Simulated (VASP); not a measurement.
Set up this calculation in VASP 6.6.1, as the native input.

```yaml
Task: density of states
Functional: PBE
Potentials_or_basis: VASP PAW PBE potentials, release 64 (O, Pb_d, Te, Mg)
Cutoff: 520 eV
k_mesh: 6 × 6 × 6
Occupations: fermi-dirac, width 0.1 eV
Spin: no spin polarisation
Dipole_correction: no
k_mesh_for_the_DOS: 9 × 9 × 9
Occupations_for_the_DOS: tetrahedron
Further_INCAR_settings: ALGO = Fast; EDIFF = 1e-07
```

The system is MgTePb2O6.

```xyz
10
Lattice="0.0000 4.0559 4.0559 4.0559 0.0000 4.0559 4.0559 4.0559 0.0000" Properties=species:S:1:pos:R:3 pbc="T T T"
O     2.1155    4.0559    4.0559
O     4.0559    2.1155    4.0559
O     5.9962    4.0559    4.0559
O     4.0559    5.9962    4.0559
O     4.0559    4.0559    2.1155
O     4.0559    4.0559    5.9962
Pb    2.0279    2.0279    2.0279
Pb    6.0838    6.0838    6.0838
Te    4.0559    4.0559    4.0559
Mg    0.0000    0.0000    0.0000
```

These files were run (other wordings do the same):

POSCAR

```
MgTePb2O6
1.0
    0.0000000000      4.0558830000      4.0558830000
    4.0558830000      0.0000000000      4.0558830000
    4.0558830000      4.0558830000      0.0000000000
O Pb Te Mg
6 2 1 1
Direct
    0.7392000000      0.2608000000      0.2608000000
    0.2608000000      0.7392000000      0.2608000000
    0.2608000000      0.7392000000      0.7392000000
    0.7392000000      0.2608000000      0.7392000000
    0.2608000000      0.2608000000      0.7392000000
    0.7392000000      0.7392000000      0.2608000000
    0.2500000000      0.2500000000      0.2500000000
    0.7500000000      0.7500000000      0.7500000000
    0.5000000000      0.5000000000      0.5000000000
    0.0000000000      0.0000000000      0.0000000000
```

INCAR.step1

```
PREC = Accurate
ENCUT = 520
EDIFF = 1E-7
ISMEAR = -1
SIGMA = 0.1
LREAL = False
LASPH = True
NELM = 100
ALGO = Fast
ISIF = 2
LWAVE = False
LCHARG = True
GGA = PE
NBANDS = 47
```

KPOINTS.step1

```
regular mesh
0
Gamma
  6 6 6
```

INCAR.step2

```
PREC = Accurate
ENCUT = 520
EDIFF = 1E-7
ISMEAR = -5
SIGMA = 0.1
LREAL = False
LASPH = True
NELM = 100
ALGO = Fast
ISIF = 2
LWAVE = False
LCHARG = False
GGA = PE
LORBIT = 10
NEDOS = 1001
ICHARG = 11
```

KPOINTS.step2

```
regular mesh
0
Gamma
  9 9 9
```

Potentials or basis: VASP PAW PBE potentials, release 64 (O, Pb_d, Te, Mg).

Command:

```bash
$ cat potpaw_PBE.64/O/POTCAR potpaw_PBE.64/Pb_d/POTCAR potpaw_PBE.64/Te/POTCAR potpaw_PBE.64/Mg/POTCAR > POTCAR
$ cp INCAR.step1 INCAR
$ cp KPOINTS.step1 KPOINTS
$ mpirun -np 1 vasp_std > vasp.out
$ cp INCAR.step2 INCAR
$ cp KPOINTS.step2 KPOINTS
$ mpirun -np 1 vasp_std > vasp.out
```

It gave:

```json
{"Valence electrons inside the program's atomic spheres": "O 5.02; Pb 11.71; Te 3.27; Mg 0.31"}
```

It took 8.9 min on 1 thread of Intel(R) Xeon(R) Platinum 8375C CPU @ 2.90GHz (Ice Lake), with other jobs on the host, peak memory 0.42 GiB.
